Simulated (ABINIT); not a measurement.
# Zn (Fm-3m) in ABINIT: reference runs, part 2 of 2

ABINIT 10.8.3 (patched build).

### 3 Equation of state, PBEsol

Contents of run.abi:

```
# Datasets: one volume each
ndtset 7
getwfk -1
scalecart1 3*0.9795861087
scalecart2 3*0.9864848297
scalecart3 3*0.9932883884
scalecart4 3*1.0000000000
scalecart5 3*1.0066227096
scalecart6 3*1.0131594038
scalecart7 3*1.0196128224

# Pseudopotentials
pp_dirpath "./"
pseudos "Zn.upf"

# Structure
acell 2.7786128662 2.7786128662 2.7786128662 Angstrom
rprim
     0.0000000000     0.7071067812     0.7071067812
     0.7071067812     0.0000000000     0.7071067812
     0.7071067812     0.7071067812     0.0000000000
ntypat 1
znucl 30
natom 1
typat 1
xred
     0.0000000000     0.0000000000     0.0000000000

# Plane-wave basis
ecut 1142.878222 eV

# k points
kptopt 1
ngkpt 12 12 12
nshiftk 1
shiftk 0.0 0.0 0.0

# Exchange and correlation
ixc -116133

# Bands and occupations
nband 14
occopt 3
tsmear 0.00183747

# SCF cycle
nstep 100
tolvrs 1.0e-10

# Output
iomode 3
prtwf 1
prtden 0
prteig 0
prtebands 0
```

Potentials or basis: PseudoDojo NC SR PBEsol v0.4.1 standard.

On the command line:

```sh
$ abinit run.abi > log 2>&1
```

run.abo:

```text
.Version 10.8.3 of ABINIT
 DATASET    1 : space group Fm -3 m (#225); Bravais cF (face-center cubic)
================================================================================
 Values of the parameters that define the memory need for DATASET  1.
     intxc =       0    ionmov =       0      iscf =       7    lmnmax =       6
     lnmax =       6     mgfft =      30  mpssoang =       3    mqgrid =    3001
     natom =       1  nloc_mem =       1    nspden =       1   nspinor =       1
    nsppol =       1      nsym =      48    n1xccc =    2501    ntypat =       1
    occopt =       3   xclevel =       2
       mpw =        1283          nfft =       27000          nkpt =          72
================================================================================
================================================================================
[... 61 lines left out ...]
 DATASET    7 : space group Fm -3 m (#225); Bravais cF (face-center cubic)
================================================================================
[... 1093 lines left out ...]
            fcart6    -0.0000000000E+00 -0.0000000000E+00 -0.0000000000E+00
            fcart7    -0.0000000000E+00 -0.0000000000E+00 -0.0000000000E+00
            rprim1     0.0000000000E+00  6.9267198023E-01  6.9267198023E-01
                       6.9267198023E-01  0.0000000000E+00  6.9267198023E-01
                       6.9267198023E-01  6.9267198023E-01  0.0000000000E+00
[... 17 lines left out ...]
                       7.2097514092E-01  7.2097514092E-01  0.0000000000E+00
           strten1     3.6680373170E-05  3.6680373170E-05  3.6680373170E-05
                       0.0000000000E+00  0.0000000000E+00  0.0000000000E+00
           strten2     9.1428548368E-05  9.1428548368E-05  9.1428548368E-05
                       0.0000000000E+00  0.0000000000E+00  0.0000000000E+00
           strten3     1.3918396554E-04  1.3918396554E-04  1.3918396554E-04
                       0.0000000000E+00  0.0000000000E+00  0.0000000000E+00
           strten4     1.8081638137E-04  1.8081638137E-04  1.8081638137E-04
                       0.0000000000E+00  0.0000000000E+00  0.0000000000E+00
           strten5     2.1706211634E-04  2.1706211634E-04  2.1706211634E-04
                       0.0000000000E+00  0.0000000000E+00  0.0000000000E+00
           strten6     2.4850389170E-04  2.4850389170E-04  2.4850389170E-04
                       0.0000000000E+00  0.0000000000E+00  0.0000000000E+00
           strten7     2.7557181833E-04  2.7557181833E-04  2.7557181833E-04
                       0.0000000000E+00  0.0000000000E+00  0.0000000000E+00
 Calculation completed.
```

Results:

- Equilibrium volume: 14.08 Å³/atom (rough: see the caveat)
- Bulk modulus: 87 GPa (rough)

Energy against volume, from the lowest point:
```
volume (Å³/atom)  energy (meV/atom)
          14.259               0.00
          14.563               3.60
          14.866              10.05
          15.169              18.98
          15.473              30.08
          15.776              43.06
          16.080              57.67
```

Caveat: pressures at fixed basis lie under the slope of the energies; the minimum lies near or beyond the end of the volumes run.

### 4 Single point, PBEsol (cell strained at random at fixed volume)

Contents of run.abi:

```
# Pseudopotentials
pp_dirpath "./"
pseudos "Zn.upf"

# Structure
acell 5.3072246512 5.2541178987 5.2268382946
rprim
     0.0014196381     0.7137599720     0.7003889541
     0.7037410203    -0.0015526769     0.7104549004
     0.6968424301     0.7171676473     0.0090107330
ntypat 1
znucl 30
natom 1
typat 1
xred
    -0.0277730000     0.0115580000     0.0100190000
chkprim 0
chksymtnons 0
tolsym 1.0e-6

# Plane-wave basis
ecut 42.0

# k points
kptopt 1
ngkpt 12 12 12
nshiftk 1
shiftk 0.0 0.0 0.0

# Exchange and correlation
ixc -116133

# Bands and occupations
nband 14
occopt 3
tsmear 0.00183747

# SCF cycle
nstep 100
tolvrs 1.0e-10

# Output
iomode 3
prtwf 0
prtden 0
prteig 0
prtebands 0
enunit 2
```

Potentials or basis: PseudoDojo NC SR PBEsol v0.4.1 standard.

On the command line:

```sh
$ abinit run.abi > log 2>&1
```

run.abo:

```text
.Version 10.8.3 of ABINIT
 Symmetries : space group P-1 (#  2); Bravais aP (primitive triclinic)
================================================================================
 Values of the parameters that define the memory need of the present run
     intxc =       0    ionmov =       0      iscf =       7    lmnmax =       6
     lnmax =       6     mgfft =      32  mpssoang =       3    mqgrid =    3001
     natom =       1  nloc_mem =       1    nspden =       1   nspinor =       1
    nsppol =       1      nsym =       2    n1xccc =    2501    ntypat =       1
    occopt =       3   xclevel =       2
       mpw =        1348          nfft =       32768          nkpt =         868
================================================================================
================================================================================

--------------------------------------------------------------------------------
------------- Echo of variables that govern the present computation ------------
--------------------------------------------------------------------------------
 -outvars: echo values of preprocessed input variables --------
            acell      5.3072246512E+00  5.2541178987E+00  5.2268382946E+00 Bohr
              amu      6.53900000E+01
          chkprim           0
      chksymtnons           0
             ecut      4.20000000E+01 Hartree
           enunit           2
                       outvar_i_n : Printing only first  50 k-points.
              ixc     -116133
                       outvar_i_n : Printing only first  50 k-points.
         kptrlatt       12    0    0      0   12    0      0    0   12
          kptrlen      6.19855889E+01
            natom           1
            nband          14
[... 152 lines left out ...]
--- !EnergyTerms
iteration_state     : {dtset: 1, }
comment             : Components of total free energy in Hartree
kinetic             :  9.21336174200288E+01
hartree             :  6.92012387517166E+01
xc                  : -2.22313301285974E+01
Ewald energy        : -1.23476943915150E+02
psp_core            :  5.19172638744871E+00
local_psp           : -1.81830540565395E+02
non_local_psp       : -4.79024358335365E+01
internal            : -2.08914667883485E+02
'-kT*entropy'       : -1.29942735696019E-04
total_energy        : -2.08914797826221E+02
total_energy_eV     : -5.68486125615033E+03
band_energy         : -2.43443427105662E+01
...

 Cartesian components of stress tensor (hartree/bohr^3)
  sigma(1 1)=  1.71746764E-04  sigma(3 2)= -1.65376441E-05
  sigma(2 2)=  1.96277137E-04  sigma(3 1)= -2.14109109E-05
  sigma(3 3)=  1.60108270E-04  sigma(2 1)=  2.39570708E-05

-Cartesian components of stress tensor (GPa)         [Pressure= -5.1794E+00 GPa]
- sigma(1 1)=  5.05296425E+00  sigma(3 2)= -4.86554287E-01
- sigma(2 2)=  5.77467274E+00  sigma(3 1)= -6.29930747E-01
- sigma(3 3)=  4.71054792E+00  sigma(2 1)=  7.04841356E-01

== END DATASET(S) ==============================================================
================================================================================

 -outvars: echo values of variables after computation  --------
            acell      5.3072246512E+00  5.2541178987E+00  5.2268382946E+00 Bohr
           etotal     -2.0891479783E+02
            fcart     -0.0000000000E+00 -0.0000000000E+00 -0.0000000000E+00
            rprim      1.4196381000E-03  7.1375997200E-01  7.0038895410E-01
                       7.0374102030E-01 -1.5526769000E-03  7.1045490040E-01
                       6.9684243010E-01  7.1716764730E-01  9.0107330000E-03
           strten      1.7174676400E-04  1.9627713701E-04  1.6010826956E-04
                      -1.6537644089E-05 -2.1410910891E-05  2.3957070761E-05
           xangst      4.1815015237E-02 -3.5848763938E-02 -3.1549483248E-02
             xred     -2.7773000000E-02  1.1558000000E-02  1.0019000000E-02
 Calculation completed.
```

Hardware: 1 thread of Arm Neoverse V2, shared host.

Results:

| Item | Value |
| --- | --- |
| Free energy | -5684.8613 eV |
| Pressure | -5.2 GPa |
| Band gap on the k mesh | none (metal or under the smearing width) |
| Valence electrons inside the program's atomic spheres | Zn 18.10 (radii [1.0584] Å) |

Stress tensor (GPa, compression positive):
```
-5.05 -0.70  0.63
-0.70 -5.77  0.49
 0.63  0.49 -4.71
```

### 5 Overview

| task | cell | gap on the mesh (eV) | pressure (GPa) |
| --- | --- | --- | --- |
| single point | as given | none | -5.3 |
| equation of state | as given | - | - |
| single point | cell strained at random at fixed volume | none | -5.2 |

Alike in all rows: level PBEsol; potentials or basis PseudoDojo NC SR PBEsol v0.4.1 standard; no spin polarisation; k mesh 12 × 12 × 12; cutoff (eV) 1143; smearing fermi-dirac 0.05 eV.

Caveats: pressures at fixed basis lie under the slope of the energies (some runs); the minimum lies near or beyond the end of the volumes run (some runs).

Total energies depend on the potentials used, so only differences within one code and one set of settings carry meaning.
